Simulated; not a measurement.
# GaAs (F-43m): a series of runs

One crystal, GaAs, is run at these levels: r2SCAN, LDA, PBEsol, RPBE, revPBE; tasks: band structure, phonons, elastic constants.

All numbers are computed with an electronic-structure code; they aren't measurements. Logs are shortened: lines on timing, memory, paths and dates and some standing lists are left out, and cuts for length are marked.

**The experiment to reproduce.**

From “Evidence of valence band perturbations in GaAsN/GaAs(001): A combined variable-angle spectroscopic ellipsometry and modulated photoreflectance investigation”, 2008, arxiv:0805.2212, for a bulk crystal of GaAs at 300 K: band gap 1.412 ± 0.01 eV (direct); band gap 1.418 ± 0.005 eV (direct).

A printed reference work, textbook reports, for a bulk crystal of GaAs at 300 K: high-frequency dielectric constant 10.89.

How close the calculation comes is told below.

## Step 1: The crystal as given

It takes space group F-43m (No. 216, cubic). Conventional cell: a = 5.654 Å, b = 5.654 Å, c = 5.654 Å, α = 90.00°, β = 90.00°, γ = 90.00°. As (site symmetry -43m) is surrounded by 4 Ga at 2.45 Å. Ga (site symmetry -43m) has 4 As at 2.45 Å as nearest neighbours.

## Step 2: Band structure, r2SCAN

The input, input.yaml:

```yaml
crystal:
  lattice:
    - [0.0, 2.82685, 2.82685]
    - [2.82685, 0.0, 2.82685]
    - [2.82685, 2.82685, 0.0]
  atoms:
    - { symbol: As, position: [0.75, 0.75, 0.75] }
    - { symbol: Ga, position: [0.0, 0.0, 0.0] }
hamiltonian:
  xc: r2scan
  pseudopotentials: { kind: paw }
kpoints:
  mp_grid: { grid: [8, 8, 8] }
  band_path:
    path:
      - [[0.0, 0.0, 0.0], [0.5, 0.0, 0.5], [0.5, 0.25, 0.75], [0.375, 0.375, 0.75], [0.0, 0.0, 0.0], [0.5, 0.5, 0.5], [0.625, 0.25, 0.625], [0.5, 0.25, 0.75], [0.5, 0.5, 0.5], [0.375, 0.375, 0.75]]
      - [[0.625, 0.25, 0.625], [0.5, 0.0, 0.5]]
    npoints: 14
scf:
  occupations: { method: fermi_dirac, width: 0.05 }
  n_extra_bands: 6
output:
  forces: true
  stress: true
  eigenvalues: true
  fatbands: true
```

Potentials or basis: built-in PAW.

Started as:

```bash
> dft run input.yaml --threads 2 --pin off --max-ram 5632MiB --backend cpu --events-out ev --progress --plain --runs-dir out
```

The log of the run:

```text
Warning: RAYON_NUM_THREADS=2 ignored (pool sized by the plan → 2); use --threads N
scf.n_extra_bands = 6 over 14 filled bands (N_el = 28.0): the run solves 20 bands
Engine: dft, x86_64-unknown-linux-gnu
Pseudopotentials: kind: paw
Pseudopotential: As, paw, valence charge 15, recommended cutoff 500 eV (meta_gga), As.paw
Pseudopotential: Ga, paw, valence charge 13, recommended cutoff 500 eV (meta_gga), Ga.paw
Functional definition: r2SCAN
  parameter k0 = 0.174
  parameter k1 = 0.065
  parameter a1 = 4.9479
  exchange = r2scan_x(k0 = k0, k1 = k1, a1 = a1)
  correlation = r2scan_c
Crystal: 2 atoms, lattice volume = 45.179 Å³
Basis set: ecut = 500 eV, 1139 PW (Γ), exchange–correlation on 120×120×120 points (64 copies of the dense FFT grid, shifted against one another)
Bands: 20, of which v1, the nominal top of the filled ones, is band 14 counted from 1 (13 counted from 0)
Symmetry: 24 space group operations
Space group: F-43m (ITA 216), of the structure as read, at distance tolerance 3.6e-5 Å
k-points: 29 of 512 (time reversal used)
Non-local potential: As, projectors of the file, l = 0: 2, l = 1: 2, l = 2: 3, l = 3: 1
Non-local potential: Ga, projectors of the file, l = 0: 2, l = 1: 2, l = 2: 3, l = 3: 1
PAW form: soft (Blöchl's): semilocal exchange-correlation on the pseudo side does not see the compensation charge
PAW frozen core: As, regenerated for the run's functional (the file was generated under x = pbe(κ = 0.804, μ = 0.2195149727645171), c = pbe(β = 0.06672455060314922))
PAW frozen core: Ga, regenerated for the run's functional (the file was generated under x = pbe(κ = 0.804, μ = 0.2195149727645171), c = pbe(β = 0.06672455060314922))
PAW one-centre angular grid: As, 590 points (default); XC on 160 Gauss nodes
PAW one-centre angular grid: Ga, 590 points (default); XC on 160 Gauss nodes
Initial density: superposition of atomic densities (neutral atoms: chi_scale 0, normalization atom), corrected by the library's trained network
Initial wavefunctions: pseudopotential atomic-orbital guess
Functional: x = r2scan, c = r2scan; τ floored in thin density (d = 2e-4 eV/Å³)
SCF iter   1: F=—  HF=-8655.744523 eV  |F-HF|=—  |Δ(HF+E_count)|=         —  Δρ=8.06e-3  dr2=1.11e-2  dr2_τ=4.43e-3  ethr=1.77e-3  ⟨swp⟩=5.8  Hψ=2891  notcnv=0
preconditioner: auto → none  [insulator: Δε(μ)=0.949 eV  Ē_g=18.157 eV  σ=0.050 eV  W_gap=1.00  n_scr=14 (ndim 8)  ℏωp=23.4 eV  f_vac=0.090  D(μ)=0.00/eV (n_scr^D=0)  ε∞_Penn≈2.7]
SCF iter   2: F=—  HF=-8655.754254 eV  |F-HF|=—  |Δ(HF+E_count)|=   9.73e-3  Δρ=1.65e-3  dr2=1.49e-3  dr2_τ=3.73e-5  ethr=3.95e-5  ⟨swp⟩=2.0  Hψ=1347  notcnv=0  defer=45
SCF iter   3: F=—  HF=-8655.753766 eV  |F-HF|=—  |Δ(HF+E_count)|=   4.88e-4  Δρ=1.53e-3  dr2=3.89e-4  dr2_τ=3.40e-6  ethr=5.31e-6  ⟨swp⟩=2.0  Hψ=828  notcnv=0  defer=45
SCF iter   4: F=—  HF=-8655.753958 eV  |F-HF|=—  |Δ(HF+E_count)|=   1.91e-4  Δρ=2.99e-4  dr2=2.29e-5  dr2_τ=4.71e-7  ethr=1.39e-6  ⟨swp⟩=2.9  Hψ=970  notcnv=0  defer=45
SCF iter   5: F=—  HF=-8655.753950 eV  |F-HF|=—  |Δ(HF+E_count)|=   7.60e-6  Δρ=5.17e-5  dr2=1.48e-6  dr2_τ=1.16e-8  ethr=8.19e-8  ⟨swp⟩=2.0  Hψ=941  notcnv=0  defer=45
SCF iter   6: F=—  HF=-8655.753950 eV  |F-HF|=—  |Δ(HF+E_count)|=   4.82e-7  Δρ=1.41e-5  dr2=1.25e-7  dr2_τ=2.58e-9  ethr=5.29e-9  ⟨swp⟩=3.0  Hψ=951  notcnv=0  defer=45
SCF iter   7: F=-8655.753949 eV  HF=-8655.753949 eV  |F-HF|=4.73e-9  |Δ(HF+E_count)|=   1.64e-8  Δρ=3.41e-6  dr2=7.80e-9  dr2_τ=4.93e-11  ethr=3.57e-10  ⟨swp⟩=8.1  Hψ=2344  notcnv=0
SCF 1 converged in 7 iterations: F = -8655.753949 eV  dr2 = 7.80e-9
NSCF: frozen V_eff on 142 k-points
SCF converged after 7 iterations
Free energy (F): -8655.753949 eV
Harris-Foulkes:  -8655.753949 eV  (|F-HF|=4.73e-9)
Internal energy: -8655.753949 eV  (E = F + TS)
E sigma→0 (E₀):  -8655.753949 eV
Entropy (-TS):   -0.000000 eV (-0.000 meV/atom)
Fermi energy:    8.474582 eV
--- Per-component energies (eV) ---
  E_band       = -331.091986
  E_kinetic    = 218.621048
  E_local      = -3919.231534  (includes V_loc(G=0)·N_el)
  E_nonlocal   = -242.899829
  E_hartree    = 1977.235900
  E_xc         = -136.648895
  E_vxc        = -143.970287  (∫ρ·V_xc dr)
  E_paw        = -3851.992333  (= ΣΔE_a)
  E_vpaw       = -205.598747  (= ΣTr[D̂ρ^β])
  E_aug_tail   = -0.000041  (compensation charges beyond the density's cutoff)
  E_vtau       = 7.515636  (kinetic-family band-sum trace: ∫τ·v_τ [+ j·A + Jᵃ·Aᵃ] dr)
  E_ewald      = -2698.727786
  E_core_change = -2.110478  (= ΣΔE_core)
  E_smearing   = -0.000000  (= −TS)
  E_closure    = 0.000000  (closes the sum)
  Σ components = -8655.753949   (vs F -8655.753949, Δ=0.00e0)
--- Forces (eV/Å), atoms counted from 1 ---
  atom   1  As     0.00000000    -0.00000000    -0.00000000
  atom   2  Ga    -0.00000000     0.00000000     0.00000000
  max |Σ_I F_I| component: 1.93e-16 eV/Å
--- Stress (GPa, compression-positive) ---
        0.498233      -0.000000      -0.000000
       -0.000000       0.498233       0.000000
       -0.000000       0.000000       0.498233
  P = ⅓ Tr σ = 0.4982 GPa (4.982 kbar)
--- Band table (eV; the first three rows and the last of 29) ---
  k-point 0: bands = ["-27.8501", "-27.8501", "-27.8501", "-27.8375", "-27.8375", "-7.2927", "-7.2927", "-7.2927", "-7.2036", "-7.2036", "-5.2703", "7.9380", "7.9380", "7.9380", "8.9538", "11.9877", "11.9877", "11.9877", "16.1984", "18.6126"]
  k-point 1: bands = ["-27.8501", "-27.8499", "-27.8499", "-27.8375", "-27.8375", "-7.3083", "-7.2888", "-7.2888", "-7.2038", "-7.2038", "-5.0775", "6.0309", "7.6956", "7.6956", "9.9277", "12.3490", "12.3490", "12.5152", "17.1397", "17.7588"]
  k-point 2: bands = ["-27.8499", "-27.8496", "-27.8496", "-27.8374", "-27.8374", "-7.3416", "-7.2804", "-7.2804", "-7.2033", "-7.2033", "-4.5411", "3.7492", "7.2374", "7.2374", "9.7735", "12.8910", "12.8910", "14.4042", "17.5200", "17.5200"]
  k-point 28: bands = ["-27.8497", "-27.8493", "-27.8480", "-27.8377", "-27.8368", "-7.4030", "-7.2576", "-7.2444", "-7.2151", "-7.1995", "-2.5827", "1.1496", "4.2956", "4.5038", "12.9716", "13.0082", "13.8564", "14.4305", "19.7708", "20.8872"]
```

Run time: 19 s. Hardware: 2 threads of Intel Xeon at 2.50GHz (Skylake/Cascade Lake), shared host; peak memory 0.47 GiB.

What came out:

```yaml
Free_energy: -8655.7539 eV
Pressure: 0.5 GPa
Band_gap_on_the_k_mesh: 1.02 eV, direct
Band_gap_along_the_path: 1.02 eV, direct
```

Levels at the corners of the path, in eV from the valence-band top:
```csv
point,band 10,band 11,band 12,band 13,band 14,band 15,band 16,band 17,band 18,band 19
Γ,-15.14,-13.21,0.00,0.00,0.00,1.02,4.05,4.05,4.05,8.26
X,-15.13,-10.58,-6.99,-2.78,-2.78,1.76,1.96,10.88,10.88,11.78
W,-15.14,-10.52,-6.79,-3.64,-3.43,5.03,5.07,5.92,6.49,11.83
K,-15.13,-10.62,-6.79,-3.97,-2.34,2.28,5.03,8.56,8.61,9.27
Γ,-15.14,-13.21,0.00,0.00,0.00,1.02,4.05,4.05,4.05,8.26
L,-15.14,-11.36,-6.81,-1.18,-1.18,1.37,5.00,5.00,8.30,11.16
U,-15.13,-10.62,-6.79,-3.97,-2.34,2.28,5.03,8.56,8.61,9.27
W,-15.14,-10.52,-6.79,-3.64,-3.43,5.03,5.07,5.92,6.49,11.83
L,-15.14,-11.36,-6.81,-1.18,-1.18,1.37,5.00,5.00,8.30,11.16
K,-15.13,-10.62,-6.79,-3.97,-2.34,2.28,5.03,8.56,8.61,9.27
U,-15.13,-10.62,-6.79,-3.97,-2.34,2.28,5.03,8.56,8.61,9.27
X,-15.13,-10.58,-6.99,-2.78,-2.78,1.76,1.96,10.88,10.88,11.78
```

Caveat: the PAW data sets come from PBE, with cores solved anew for the run's functional, which leaves a small shift of forces and pressure.

## Step 3: Phonons, LDA

The input, input.yaml:

```yaml
crystal:
  lattice:
    - [0.0, 2.82685, 2.82685]
    - [2.82685, 0.0, 2.82685]
    - [2.82685, 2.82685, 0.0]
  atoms:
    - { symbol: As, position: [0.75, 0.75, 0.75] }
    - { symbol: Ga, position: [0.0, 0.0, 0.0] }
hamiltonian:
  xc: lda
  pseudopotentials: { kind: paw }
kpoints:
  mp_grid: { grid: [6, 6, 6] }
scf:
  occupations: { method: fixed }
phonons:
  method: dfpt
  dielectric: true
  rigid_motions: translations
  qmesh: [2, 2, 2]
  temperatures: { t_max: 1000, t_step: 100 }
  qpath:
    path:
      - [[0.0, 0.0, 0.0], [0.5, 0.0, 0.5], [0.5, 0.25, 0.75], [0.375, 0.375, 0.75], [0.0, 0.0, 0.0], [0.5, 0.5, 0.5], [0.625, 0.25, 0.625], [0.5, 0.25, 0.75], [0.5, 0.5, 0.5], [0.375, 0.375, 0.75]]
      - [[0.625, 0.25, 0.625], [0.5, 0.0, 0.5]]
    npoints: 8
```

Potentials or basis: built-in PAW.

Started as:

```bash
> dft run input.yaml --threads 2 --pin off --max-ram 5632MiB --backend cpu --events-out ev --progress --plain --runs-dir out
```

The log of the run:

```text
Warning: phonons: the dynamical matrix that this run interpolates holds no multipole term above the dipole-dipole one, and a site of this crystal is no centre of inversion, so its interpolated transverse optical and acoustic branches and sound speeds can stay off near Gamma, and the density of states and the thermodynamics with them. What a run solves at a wave vector of phonons.qpoints, Gamma apart, where the deck admits one, is free of this, and under fd what a larger phonons.supercell samples
Warning: RAYON_NUM_THREADS=2 ignored (pool sized by the plan → 2); use --threads N
[... 2 set-up lines as earlier in the session ...]
Pseudopotential: As, paw, valence charge 15, recommended cutoff 420 eV (normal), As.paw
Pseudopotential: Ga, paw, valence charge 13, recommended cutoff 420 eV (normal), Ga.paw
Functional definition: SPW92
  exchange = slater_x
  correlation = pw_c
Crystal: 2 atoms, lattice volume = 45.179 Å³
Basis set: ecut = 420 eV, 893 PW (Γ), exchange–correlation on 54×54×54 points (8 copies of the dense FFT grid, shifted against one another)
Bands: 18, of which v1, the nominal top of the filled ones, is band 14 counted from 1 (13 counted from 0)
[... 1 set-up line as earlier in the session ...]
k-points: 46 of 216 (irreducible under 4 space group operations, time reversal used)
[... 3 set-up lines as earlier in the session ...]
PAW frozen core: As, regenerated for the run's functional, and the local potential with it (the file was generated under x = pbe(κ = 0.804, μ = 0.2195149727645171), c = pbe(β = 0.06672455060314922))
PAW frozen core: Ga, regenerated for the run's functional, and the local potential with it (the file was generated under x = pbe(κ = 0.804, μ = 0.2195149727645171), c = pbe(β = 0.06672455060314922))
PAW one-centre angular grid: As, 590 points (default); XC on 64 Gauss nodes
PAW one-centre angular grid: Ga, 590 points (default); XC on 64 Gauss nodes
[... 2 set-up lines as earlier in the session ...]
Functional: x = slater, c = lda
SCF iter   1: F=—  HF=-8481.265340 eV  |F-HF|=—  |Δ(HF+E_count)|=         —  Δρ=4.65e-3  dr2=5.98e-3  ethr=1.77e-3  ⟨swp⟩=4.7  Hψ=3455  notcnv=0  defer=65
preconditioner: auto → none  [insulator: Δε(μ)=0.256 eV  Ē_g=15.464 eV  n_scr=14 (ndim 8)  ℏωp=23.4 eV  f_vac=0.086  ε∞_Penn≈3.3]
SCF iter   2: F=—  HF=-8481.262720 eV  |F-HF|=—  |Δ(HF+E_count)|=   2.62e-3  Δρ=2.34e-3  dr2=9.33e-4  ethr=2.13e-5  ⟨swp⟩=2.9  Hψ=1899  notcnv=0  defer=84
SCF iter   3: F=—  HF=-8481.262667 eV  |F-HF|=—  |Δ(HF+E_count)|=   5.30e-5  Δρ=6.26e-4  dr2=1.74e-4  ethr=3.33e-6  ⟨swp⟩=2.0  Hψ=1342  notcnv=0  defer=84
SCF iter   4: F=—  HF=-8481.262589 eV  |F-HF|=—  |Δ(HF+E_count)|=   7.79e-5  Δρ=2.31e-4  dr2=1.06e-5  ethr=6.21e-7  ⟨swp⟩=2.0  Hψ=1340  notcnv=0  defer=84
SCF iter   5: F=—  HF=-8481.262590 eV  |F-HF|=—  |Δ(HF+E_count)|=   1.21e-6  Δρ=1.52e-5  dr2=1.01e-7  ethr=3.78e-8  ⟨swp⟩=2.1  Hψ=1092  notcnv=0
SCF iter   6: F=—  HF=-8481.262588 eV  |F-HF|=—  |Δ(HF+E_count)|=   1.76e-6  Δρ=3.62e-6  dr2=3.19e-9  ethr=3.60e-10  ⟨swp⟩=2.0  Hψ=1078  notcnv=0
[... 66 lines left out ...]
  ε⁰ − ε∞ (ionic part):
        1.983860     0.000000    -0.000000
        0.000000     1.983860     0.000000
       -0.000000     0.000000     1.983860
  softest optical mode at Γ: 260.68 cm⁻¹; the repairs (sum rule, projections) moved no ω² at Γ by more than (0.30 cm⁻¹)²
  Born effective charges Z* (e; rows j = field, columns β = displacement):
    site 0:
        -2.11426   -0.00000    0.00000
         0.00000   -2.11426    0.00000
         0.00000   -0.00000   -2.11426
    site 1:
         2.11426    0.00000   -0.00000
        -0.00000    2.11426   -0.00000
        -0.00000    0.00000    2.11426
  Z* charge neutrality: 3.128e-4 e pre-enforcement
  solved inside a basis spanned on kpoints, on 8×8×8 k-points transformed towards the longest dipole: ε∞ is read to err by 5.7e-2, Z* by 1.6e-2 e (field_mesh: kpoints solves on kpoints); Z* is corrected for what the basis lacks
  optical modes at Γ without the LO–TO term, one row a degenerate level:
      ω (cm⁻¹)  modes    IR ((D/Å)²/amu)
        260.68      3             8.5668
  optical modes at Γ + LO–TO along q̂ = [1.0000, 0.0000, 0.0000]:
      ω (cm⁻¹)  modes    IR ((D/Å)²/amu)
        260.68      2             5.7112
        277.33      1             2.8556
  optical modes at Γ + LO–TO along q̂ = [0.0000, 1.0000, 0.0000]:
      ω (cm⁻¹)  modes    IR ((D/Å)²/amu)
        260.68      2             5.7112
        277.33      1             2.8556
  optical modes at Γ + LO–TO along q̂ = [0.0000, 0.0000, 1.0000]:
      ω (cm⁻¹)  modes    IR ((D/Å)²/amu)
        260.68      2             5.7112
        277.33      1             2.8556
--- Phonons (arbitrary-q DFPT): 3 irreducible q on the 2×2×2 mesh ---
  q = [0.0000, 0.0000, 0.0000] (star 1, of the zone-centre solve; hermiticity 6.01e-7, symmetrization 2.38e-13): -0.00 -0.00 0.00 260.68 260.68 260.68
  q = [0.0000, 0.0000, -0.5000] (star 4, 2 solved perturbations on 68 of 216 k-point pairs; hermiticity 2.76e-7, symmetrization 6.73e-13): 60.55 60.55 203.44 226.13 251.34 251.34
  q = [0.0000, -0.5000, -0.5000] (star 3, 4 solved perturbations in 152 linear systems a pass and spin channel, the states on 46 of 216 k-point pairs; hermiticity 1.25e-6, symmetrization 4.65e-13): 78.21 78.21 213.07 230.32 241.41 241.41
  sum rule: each row above includes the acoustic sum rule's correction from the zone centre's row sums; it moved no ω² by more than (0.16 cm⁻¹)²
  mesh force constants: q→R imaginary residual 4.40e-17; ASR residual 6.670e-6 → 0.000e0 eV/Å²; symmetrization residual 3.553e-15 eV/Å²
  interpolated dispersion: 83 rows × 6 modes
  density of states and harmonic sums: on the 20×20×20 q-mesh, interpolated from the force constants of a 2×2×2 supercell (with the dipole–dipole term)
  largest difference from the sums on the solved wave vectors: F 6.79e-2 eV, S 1.00e-4 and C_V 3.23e-5 eV/K
  zero-point energy: 0.065742 eV/cell   skipped modes (ω ≤ 0): 3   left out of the sums: 6.25e-5 of the cell's modes: C_V's classical limit lies that fraction below 3 k_B per atom; for a crystal, a wire or a layer, F and S can be off by more, and a phonons.interpolated_qmesh denser along its periods is the remedy for the sampling
```

optical_modes.tsv:

```text
# format = dft-optical-modes/1
# cell_volume_ang3 = 4.5179174211538246e1
# eps_inf = 1.504871117041191e1 1.4802973661668753e-16 -6.418476861114186e-17 1.4802973661668753e-16 1.5048711170411908e1 2.5905203907920316e-16 -6.418476861114186e-17 2.5905203907920316e-16 1.504871117041191e1
[... 8 lines left out ...]
0e0	1e0	0e0	2.7732840887285016e2	1	2.8556009488008063e0	9.478313156966275e-36	1.083136494270094e-18	4.739209280337366e-36	1.2377568094566001e-1	5.415742696519954e-19	2.369630991388833e-36
0e0	0e0	1e0	2.60677715355695e2	2	5.711201897601612e0	1.2377568094565997e-1	1.0829712005797204e-18	-5.082119804179621e-19	1.2377568094566001e-1	1.3877266666951536e-16	1.555888131404436e-31
0e0	0e0	1e0	2.7732840887285016e2	1	2.8556009488008063e0	1.0237571789689368e-35	1.1321725035441924e-33	-1.1256830901718658e-18	1.2520689516165216e-31	-1.2448923129221002e-16	1.2377568094566001e-1
```

Wall time 89 s (2 threads of Intel Xeon at 2.50GHz (Skylake/Cascade Lake), shared host); peak memory 0.57 GiB.

What came out:

```
Free energy                                        : -8481.2626 eV
Band gap on the k mesh                             : 0.28 eV, direct
Electronic dielectric tensor (diagonal)            : 15.05
Born charges (mean of the diagonal)                : As -2.11; Ga +2.11 e
Highest phonon frequency, LO-TO splitting left out : 261 cm⁻¹
Static dielectric tensor (diagonal)                : 17.03
```

Levels at points of the mesh, in eV from the valence-band top:
| k point | band 10 | band 11 | band 12 | band 13 | band 14 | band 15 | band 16 | band 17 | band 18 |
| --- | --- | --- | --- | --- | --- | --- | --- | --- | --- |
| (0.00, 0.00, 0.00) | -14.84 | -12.78 | 0.00 | 0.00 | 0.00 | 0.28 | 3.68 | 3.68 | 3.68 |
| (0.00, 0.00, -0.50) | -14.83 | -11.03 | -6.70 | -1.15 | -1.15 | 0.84 | 4.59 | 4.59 | 7.57 |
| (0.00, -0.50, -0.50) | -14.82 | -10.29 | -6.88 | -2.69 | -2.69 | 1.34 | 1.55 | 10.04 | 10.04 |
| (-0.50, 0.00, 0.00) | -14.83 | -11.03 | -6.70 | -1.15 | -1.15 | 0.84 | 4.59 | 4.59 | 7.57 |
| (-0.50, 0.00, -0.50) | -14.82 | -10.29 | -6.88 | -2.69 | -2.69 | 1.34 | 1.55 | 10.04 | 10.04 |

Phonon frequencies in cm⁻¹ (negative: imaginary):
| q point | frequencies |
| --- | --- |
| (0.000, 0.000, 0.000) | 0 0 0 261 261 261 |
| (0.000, 0.000, -0.500) | 61 61 203 226 251 251 |
| (0.000, -0.500, -0.500) | 78 78 213 230 241 241 |

Electronic dielectric tensor:
```
15.05  0.00  0.00
 0.00 15.05  0.00
 0.00  0.00 15.05
```

Born effective charge tensors (e):
atom 1, As
```
-2.11  0.00  0.00
 0.00 -2.11  0.00
 0.00  0.00 -2.11
```
atom 2, Ga
```
2.11 0.00 0.00
0.00 2.11 0.00
0.00 0.00 2.11
```

Static dielectric tensor, electrons and zone-centre modes:
```
17.03  0.00  0.00
 0.00 17.03  0.00
 0.00  0.00 17.03
```

Caveat: the gap is small at this level, which inflates the dielectric constant; the q mesh is small, so phonon branches between its points and thermal values are rough; the PAW data sets come from PBE, with cores solved anew for the run's functional, which leaves a small shift of forces and pressure.

[end of part 1 of 2]
